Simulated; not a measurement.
# MnF2, rutile type: relaxing cell and atoms, part 2 of 2

Aim: in MnF2, rutile type, a borrowed structure type, volume estimated, relax cell and atoms, then read levels, charges and fields where it ends.

DFT, r2SCAN, with U_eff = 1.67 eV on Mn d, collinear spin, plane waves, PAW. Relaxing cell and atoms.

## Step 3: The log goes on

The log, continued:

```text
spin=Collinear: Resta preconditioning applied to the charge; magnetization (m = ρ↑ − ρ↓) channel mixes plain (no charge-response kernel on spin).
SCF iter   2: F=-11052.401337 eV  HF=-11052.401335 eV  |F-HF|=1.59e-6  |Δ(HF+E_count)|=   3.11e-4  Δρ=1.33e-4 (↑1.33e-4 ↓1.33e-4)  dr2=2.16e-5  dr2_τ=1.24e-6  dr2_m=2.46e-6  M=0.000 μB ∫|m|=9.747 μB  β_m=0.30  ethr=9.89e-8  ⟨swp⟩=2.0  Hψ=5040  notcnv=0  κ⁻¹=1.0e0(r=1)
SCF iter   3: F=-11052.401342 eV  HF=-11052.401339 eV  |F-HF|=3.18e-6  |Δ(HF+E_count)|=   3.49e-6  Δρ=8.09e-5 (↑8.09e-5 ↓8.09e-5)  dr2=7.26e-6  dr2_τ=4.21e-7  dr2_m=1.15e-6  M=0.000 μB ∫|m|=9.747 μB  β_m=0.30  ethr=3.73e-8  ⟨swp⟩=2.0  Hψ=3264  notcnv=0  κ⁻¹=1.8e-2(r=2)
SCF iter   4: F=-11052.401344 eV  HF=-11052.401343 eV  |F-HF|=5.35e-7  |Δ(HF+E_count)|=   4.29e-6  Δρ=3.28e-5 (↑3.28e-5 ↓3.28e-5)  dr2=1.03e-6  dr2_τ=5.59e-8  dr2_m=2.86e-7  M=0.000 μB ∫|m|=9.747 μB  β_m=0.30  ethr=1.25e-8  ⟨swp⟩=2.1  Hψ=4952  notcnv=0  κ⁻¹=1.0e-3(r=3)
SCF iter   5: F=-11052.401344 eV  HF=-11052.401344 eV  |F-HF|=5.73e-8  |Δ(HF+E_count)|=   7.33e-7  Δρ=1.16e-5 (↑1.16e-5 ↓1.16e-5)  dr2=1.34e-7  dr2_τ=6.70e-9  dr2_m=3.71e-8  M=0.000 μB ∫|m|=9.747 μB  ethr=7.39e-10  ⟨swp⟩=9.7  Hψ=20810  notcnv=0
SCF 4 converged in 5 iterations: F = -11052.401344 eV  dr2 = 1.34e-7
relax step   4: F+E_penalty+E_count = -11052.40134392 eV  Δ(F+E_penalty+E_count) = -2.981e-4 eV  max|allowed force component| = 9.935e-3 eV/Å  Δτ_max = 0.0017 Å  P = +0.041 GPa  Ω = 78.870 Å³  energy of the carried Pulay correction = +3.609e-3 eV  (5 SCF iters, dr2 threshold 4.29e-7 eV, accepted)
[... 11 lines left out ...]
relax step   5: F+E_penalty+E_count = -11052.40137385 eV  Δ(F+E_penalty+E_count) = -2.992e-5 eV  max|allowed force component| = 1.574e-4 eV/Å  Δτ_max = 0.0018 Å  P = +0.000 GPa  Ω = 78.890 Å³  energy of the carried Pulay correction = +3.587e-3 eV  (6 SCF iters, dr2 threshold 1.13e-8 eV, accepted)
[... 14 lines left out ...]
relax step   6: F+E_penalty+E_count = -11052.39758457 eV  Δ(F+E_penalty+E_count) = +3.789e-3 eV  max|allowed force component| = 1.929e-4 eV/Å  Δτ_max = 0.0000 Å  P = +0.016 GPa  Ω = 78.890 Å³  stress off target by 1.80e-2 GPa  SCF on the basis re-selected at this cell (its energy is not comparable with the rows above)  (8 SCF iters)
basis re-selected at this cell: Δ(F+E_penalty+E_count) = +3.789e-3 eV, ΔP = +0.016 GPa vs the last step (what re-selecting the basis moved, of the pressure what is left beyond the Pulay correction that the steps carried, after the strain that the cell walked since its last selection, with what the two solves' SCF thresholds leave and, on support functions, any second-order correction that the steps lacked; it is no measure of the basis error at this ecutwfc). The dense FFT grid was sized anew with the basis: this SCF ran on 36×36×25 points, the steps before it on 40×40×24, so part of this shift can come from that change (see relax.cell in the input reference). This SCF's stress stands 1.80e-2 GPa from its target on what of the cell is left free (relax.cell.stress_tol is 5.00e-2 GPa) and its largest allowed force component is 1.93e-4 eV/Å (relax.f_tol is 3.00e-2 eV/Å): within both
SCF converged after 8 iterations
Stability not checked: this state was not tested for a lower state beside it, because the mixer in use, unlike msr1, does not test its closes by its own steps (another_mixer; see scf.mixing.algorithm and scf.lower_state_search)
Magnetization: 0.0000 μB (29.0000 up, 29.0000 down)
Absolute magnetization: 9.7483 μB (∫|ρ↑−ρ↓|, with the PAW one-centre terms)
Spin contamination: 4.9811 ħ² per cell (⟨S²⟩ above its minimum at these occupations)
Per-site moments (μB) at R_I (Å): [(4.2528968316647076, 0.8671263527394141), (-4.2528968310592346, 0.8671263526528067), (-0.024292021213775584, 0.8671263527394141), (-0.024292021213775643, 0.8671263527394141), (0.02429202016859036, 0.8671263526528067), (0.024292020168590174, 0.8671263526528067)]
Free energy (F): -11052.397585 eV
Harris-Foulkes:  -11052.397585 eV  (|F-HF|=5.46e-12)
Internal energy: -11052.397585 eV  (E = F + TS)
E sigma→0 (E₀):  -11052.397585 eV
Fermi energy:    7.273752 eV
--- Per-component energies (eV) ---
  E_band       = -892.766135
  E_kinetic    = 1428.361405
  E_local      = -7253.283993  (includes V_loc(G=0)·N_el)
  E_nonlocal   = 811.330206
  E_hartree    = 2895.431845
  E_xc         = -528.500019
  E_vxc        = -775.931635  (∫ρ·V_xc dr)
  E_hubbard    = 0.355564  (on-site DFT+U / exact-exchange correction)
  E_vhub       = -7.954807  (the Hubbard potential's part of the band-sum identity)
  E_paw        = -3455.450513  (= ΣΔE_a)
  E_vpaw       = -941.888463  (= ΣTr[D̂ρ^β])
  E_aug_tail   = 0.004230  (compensation charges beyond the density's cutoff)
  E_vtau       = 55.733195  (kinetic-family band-sum trace: ∫τ·v_τ [+ j·A + Jᵃ·Aᵃ] dr)
  E_ewald      = -4949.954656
  E_core_change = -0.691652  (= ΣΔE_core)
  E_smearing   = -0.000000  (= −TS)
  E_closure    = -0.000000  (closes the sum)
  Σ components = -11052.397585   (vs F -11052.397585, Δ=0.00e0)
--- Forces (eV/Å), atoms counted from 1 ---
  atom   1  Mn    -0.00000000    -0.00000000     0.00000000
  atom   2  Mn     0.00000000     0.00000000     0.00000000
  atom   3  F     -0.00019287    -0.00019287     0.00000000
  atom   4  F      0.00019287     0.00019287     0.00000000
  atom   5  F     -0.00019286     0.00019286     0.00000000
  atom   6  F      0.00019286    -0.00019286     0.00000000
  max |Σ_I F_I| component: 4.34e-19 eV/Å
--- Stress (GPa, compression-positive) ---
        0.018040       0.000000       0.000000
        0.000000       0.018040       0.000000
        0.000000       0.000000       0.012260
  P = ⅓ Tr σ = 0.0161 GPa (0.161 kbar)
--- Band table (eV; the first three rows and the last of 72) ---
  k-point 0 ↑: bands = ["-77.8542", "-71.2342", "-45.3914", "-45.3449", "-45.3432", "-38.8310", "-38.7577", "-38.7507", "-18.9632", "-18.4785", "-18.4525", "-18.3970", "-1.2949", "-0.4784", "-0.0571", "0.0251", "0.6923", "0.6969", "0.7307", "0.7772", "1.6169", "1.9898", "2.0045", "2.2864", "3.5234", "3.7166", "3.9665", "5.0058", "5.3440", "9.0351", "10.6815", "11.2453", "11.2698", "12.1634", "12.2178", "14.2142", "14.6761", "16.4895", "17.2385", "19.0985", "19.7857"]
[... 3 lines left out ...]
Occupation matrices written to <dir>
--- Relaxed structure (5 steps of the walk, 5 accepted, 1 SCFs on fresh bases) ---
  F+E_penalty+E_count = -11052.39758457 eV   max|allowed force component| = 1.929e-4 eV/Å   (the final SCF, on the basis selected at the relaxed cell)
  cell:  # Å, volume = 78.8900 Å³
    - [4.883256878443384, -2.19059520079133e-9, 0.0]
    - [-2.19059520079133e-9, 4.883256878443384, 0.0]
    - [0.0, 0.0, 3.3082845700833077]
  atoms:
    - { symbol: Mn, position: [-3.6134052338527523e-20, -3.613405233852737e-20, 0.0] }
    - { symbol: Mn, position: [0.49999999999999994, 0.49999999999999994, 0.5] }
    - { symbol: F, position: [0.3043924414582841, 0.3043924414582841, 0.0] }
    - { symbol: F, position: [0.6956075585417159, 0.6956075585417159, 0.0] }
    - { symbol: F, position: [0.8043924411547851, 0.19560755884521489, 0.5] }
    - { symbol: F, position: [0.19560755884521489, 0.8043924411547851, 0.5] }
--- Löwdin populations: 6 sites ---
  site symbol       q [e]    m [muB]
     0     Mn     13.5286     4.7778
     1     Mn     13.5286    -4.7778
     2      F      7.6888    -0.0284
     3      F      7.6888    -0.0284
     4      F      7.6888     0.0284
     5      F      7.6888     0.0284
  spilling = 0.003238 (of n_electrons = 58.000000)
--- Bader charges: 6 sites ---
  site symbol  charge [e]  shift [e]    m [muB]
     0     Mn      1.6598     0.0008     4.6867
     1     Mn      1.6598     0.0008    -4.6867
     2      F     -0.8299     0.0004    -0.0450
     3      F     -0.8299     0.0004    -0.0450
     4      F     -0.8299     0.0004     0.0450
     5      F     -0.8299     0.0004     0.0450
  estimated error of the sums over rays = 1.5e-4 e
```

Run time: 3.2 min. Hardware: 2 threads of AMD EPYC 7R43 (Zen 3), shared host; peak memory 0.83 GiB.

Step by step:

| step | energy from step 1 (eV/cell) | largest force component (eV/Å) | pressure (GPa) | volume (Å³) |
| --- | --- | --- | --- | --- |
| 1 | 0.0000 | 0.0180 | -3.32 | 82.21 |
| 2 | -0.0373 | 0.0341 | -1.33 | 80.22 |
| 3 | -0.0466 | 0.0248 | 0.19 | 78.80 |
| 4 | -0.0469 | 0.0099 | 0.04 | 78.87 |
| 5 | -0.0469 | 0.0002 | 0.00 | 78.89 |
| 6 | -0.0431 | 0.0002 | 0.02 | 78.89 |

Step 1 is the start. Step 6 repeats the geometry before on a plane-wave basis chosen anew for that cell, so the energy can jump there without any move; the table keeps such jumps.

| input's cell | before | after | change |
| --- | --- | --- | --- |
| a (Å) | 5.001 | 4.883 | -2.4 % |
| b (Å) | 5.001 | 4.883 | -2.4 % |
| c (Å) | 3.287 | 3.308 | +0.6 % |
| volume (Å³/atom) | 13.70 | 13.15 | -4.0 % |

## Step 4: Density of states

Counts of states in windows (eV from the Fermi level; tetrahedra), total and projected:

| from | to | total | up | down | F p | Mn d |
| --- | --- | --- | --- | --- | --- | --- |
| -9.0 | -8.0 | 1.06 | 0.53 | 0.53 | 0.85 | 0.12 |
| -8.0 | -7.0 | 7.50 | 3.75 | 3.75 | 6.09 | 1.12 |
| -7.0 | -6.0 | 8.86 | 4.42 | 4.42 | 7.97 | 0.73 |
| -6.0 | -5.0 | 6.60 | 3.30 | 3.30 | 6.30 | 0.26 |
| -5.0 | -4.0 | 0.00 | 0.00 | 0.00 | 0.00 | 0.00 |
| -4.0 | -3.0 | 6.00 | 3.00 | 3.00 | 0.78 | 5.18 |
| -3.0 | -2.0 | 3.13 | 1.56 | 1.56 | 0.76 | 2.29 |
| -2.0 | -1.0 | 0.87 | 0.44 | 0.44 | 0.26 | 0.60 |
| -1.0 | 0.0 | 0.00 | 0.00 | 0.00 | 0.00 | 0.00 |
| 0.0 | 1.0 | 0.00 | 0.00 | 0.00 | 0.00 | 0.00 |
| 1.0 | 2.0 | 0.00 | 0.00 | 0.00 | 0.00 | 0.00 |
| 2.0 | 3.0 | 0.21 | 0.11 | 0.11 | 0.01 | 0.02 |
| 3.0 | 4.0 | 6.40 | 3.21 | 3.21 | 0.18 | 5.57 |
| 4.0 | 5.0 | 3.80 | 1.90 | 1.90 | 0.21 | 3.13 |

On the mesh the valence top lies at -1.90 eV and the conduction bottom at 1.76 eV on this scale.

## Step 5: Who holds the electrons, and the spin

Gathered by element (positive charge: electrons given up): Löwdin charges also hold the electrons that the projection spills.

| element | atoms | Bader charge (e) | Bader volume (Å³) | Löwdin charge (e) | Bader moment, size (μB) |
| --- | --- | --- | --- | --- | --- |
| Mn | 2 | +1.66 | 10.1 | +1.47 | 4.69 |
| F | 4 | -0.83 | 14.7 | -0.69 | 0.04 |

Löwdin charges rest on a small set of atomic orbitals that misses 0.3 % of the electrons, so they need not add up to the cell's charge and can differ from Bader's even in sign.

Occupation eigenvalues of the Hubbard shells:

| atom | shell | spin | eigenvalues |
| --- | --- | --- | --- |
| Mn1 | d | up | 0.99 0.99 1.00 1.00 1.00 |
| Mn1 | d | down | 0.02 0.02 0.03 0.07 0.07 |
| Mn2 | d | up | 0.02 0.02 0.03 0.07 0.07 |
| Mn2 | d | down | 0.99 0.99 1.00 1.00 1.00 |

The main site moments: Mn1 up, Mn2 down.

## Step 6: Maps of the fields

Maps in the plane spanned by a and b at height 0.500 along c (axes of the input's cell), one cell: a runs left to right (15 points from zero), b bottom to top (15 points), 90° apart. These are the smooth PAW fields, not the true ones near the nuclei.

Valence density. Values in e/Å³, 15 rows by 15 columns:
```
 0.16  0.45  1.18  1.72  1.03  0.34  0.10  0.03  0.02  0.02  0.03  0.06  0.07  0.08  0.08
 0.26  1.18  5.14  8.72  4.52  0.93  0.19  0.05  0.02  0.02  0.02  0.03  0.03  0.04  0.08
 0.30  1.72  8.72 13.90  7.48  1.37  0.26  0.08  0.05  0.04  0.03  0.03  0.03  0.03  0.07
 0.22  1.03  4.52  7.48  3.85  0.93  0.27  0.16  0.13  0.09  0.06  0.04  0.03  0.03  0.06
 0.10  0.34  0.93  1.37  0.93  0.45  0.44  0.80  0.78  0.36  0.14  0.06  0.03  0.02  0.03
 0.04  0.10  0.19  0.26  0.27  0.44  2.17  6.54  6.50  2.12  0.36  0.09  0.04  0.02  0.02
 0.02  0.03  0.05  0.08  0.16  0.80  6.54 21.40 21.30  6.50  0.78  0.13  0.05  0.02  0.02
 0.02  0.02  0.02  0.05  0.13  0.78  6.50 21.30 21.40  6.54  0.80  0.16  0.08  0.05  0.03
 0.04  0.02  0.02  0.04  0.09  0.36  2.12  6.50  6.54  2.17  0.44  0.27  0.26  0.19  0.10
 0.10  0.03  0.02  0.03  0.06  0.14  0.36  0.78  0.80  0.44  0.45  0.93  1.37  0.93  0.34
 0.22  0.06  0.03  0.03  0.04  0.06  0.09  0.13  0.16  0.27  0.93  3.85  7.48  4.52  1.03
 0.30  0.07  0.03  0.03  0.03  0.03  0.04  0.05  0.08  0.26  1.37  7.48 13.90  8.72  1.72
 0.26  0.08  0.04  0.03  0.03  0.02  0.02  0.02  0.05  0.19  0.93  4.52  8.72  5.14  1.18
 0.16  0.08  0.08  0.07  0.06  0.03  0.02  0.02  0.03  0.10  0.34  1.03  1.72  1.18  0.45
 0.12  0.16  0.26  0.30  0.22  0.10  0.04  0.02  0.02  0.04  0.10  0.22  0.30  0.26  0.16
```

Spin density. Values in e/Å³, 15 rows by 15 columns:
```
 0.00 -0.01  0.00  0.00  0.00  0.00  0.00  0.00  0.00  0.00  0.00  0.00  0.00  0.00  0.00
 0.00  0.00  0.05  0.09  0.01  0.00  0.00  0.00  0.00  0.00  0.00  0.00  0.00  0.00  0.00
 0.00  0.00  0.09  0.05 -0.02  0.01  0.00 -0.01 -0.02 -0.01 -0.01  0.00  0.00  0.00  0.00
 0.00  0.00  0.01 -0.02  0.00  0.01 -0.03 -0.07 -0.08 -0.05 -0.03 -0.01  0.00  0.00  0.00
 0.00  0.00  0.00  0.01  0.01 -0.03 -0.17 -0.37 -0.38 -0.21 -0.08 -0.03 -0.01  0.00  0.00
 0.00  0.00  0.00  0.00 -0.03 -0.17 -0.77 -2.10 -2.08 -0.79 -0.21 -0.05 -0.01  0.00  0.00
 0.00  0.00  0.00 -0.01 -0.07 -0.37 -2.10 -7.12 -7.09 -2.08 -0.38 -0.08 -0.02  0.00  0.00
 0.00  0.00  0.00 -0.02 -0.08 -0.38 -2.08 -7.09 -7.12 -2.10 -0.37 -0.07 -0.01  0.00  0.00
 0.00  0.00  0.00 -0.01 -0.05 -0.21 -0.79 -2.08 -2.10 -0.77 -0.17 -0.03  0.00  0.00  0.00
 0.00  0.00  0.00 -0.01 -0.03 -0.08 -0.21 -0.38 -0.37 -0.17 -0.03  0.01  0.01  0.00  0.00
 0.00  0.00  0.00  0.00 -0.01 -0.03 -0.05 -0.08 -0.07 -0.03  0.01  0.00 -0.02  0.01  0.00
 0.00  0.00  0.00  0.00  0.00 -0.01 -0.01 -0.02 -0.01  0.00  0.01 -0.02  0.05  0.09  0.00
 0.00  0.00  0.00  0.00  0.00  0.00  0.00  0.00  0.00  0.00  0.00  0.01  0.09  0.05  0.00
 0.00  0.00  0.00  0.00  0.00  0.00  0.00  0.00  0.00  0.00  0.00  0.00  0.00  0.00 -0.01
 0.00  0.00  0.00  0.00  0.00  0.00  0.00  0.00  0.00  0.00  0.00  0.00  0.00  0.00  0.00
```

Atoms within 0.2 Å of the plane, in fractions of a and b: Mn at (0.50, 0.50), F at (0.80, 0.20), F at (0.20, 0.80).

## Step 7: Results

The summary covers parts 1 to 2.

| quantity | value |
| --- | --- |
| moves | 4 |
| energy gained | 7.8 meV/atom |
| largest move | 0.00 Å |
| space group (0.01 Å), before / after | P4_2/mnm / P4_2/mnm |
| cell | a = 4.883 Å, b = 4.883 Å, c = 3.308 Å, α = 90.00°, β = 90.00°, γ = 90.00° |
| volume | 13.15 Å³/atom (-4.0 %) |
| pressure at the end | 0.02 GPa |
| gap (mesh) | 3.66 eV, indirect |
| least direct gap | 3.69 eV |
| Bader charges | Mn +1.66, F -0.83 e |
| net moment | 0.00 μB per cell |
| largest moment | 4.69 μB on Mn (Bader basin) |

In words: The volume shrank by 4.0 %, and the atoms end where they began within the cell; the energy fell by 7.8 meV per atom. With 8 symmetry operations imposed, the end may be a saddle point towards distortions that break them. It is gapped: 3.66 eV, with the least direct gap at 3.69 eV; within 0.7 eV of the edges the states project mainly on Mn d (72 %) and F p (26 %) below and Mn s (77 %) and F s (17 %) above. By Bader's partition Mn gives up most (+1.66 e) and F takes most (-0.83 e). The moments, up to 4.69 μB on Mn, are compensated: the net moment is 0.00 μB per cell against 9.75 μB of absolute spin density.

Against the measured lattice constant a of MnF2, 4.874 Å (quoted in “SENJU: a new time-of-flight single-crystal neutron diffractometer at J-PARC”, 2016, pmc:4762571), the calculated 4.883 Å is off by +0.2 %. The calculation has no thermal expansion or zero-point motion, which count for tenths of a per cent.

Caveats: one start, so the state may not be the lowest.
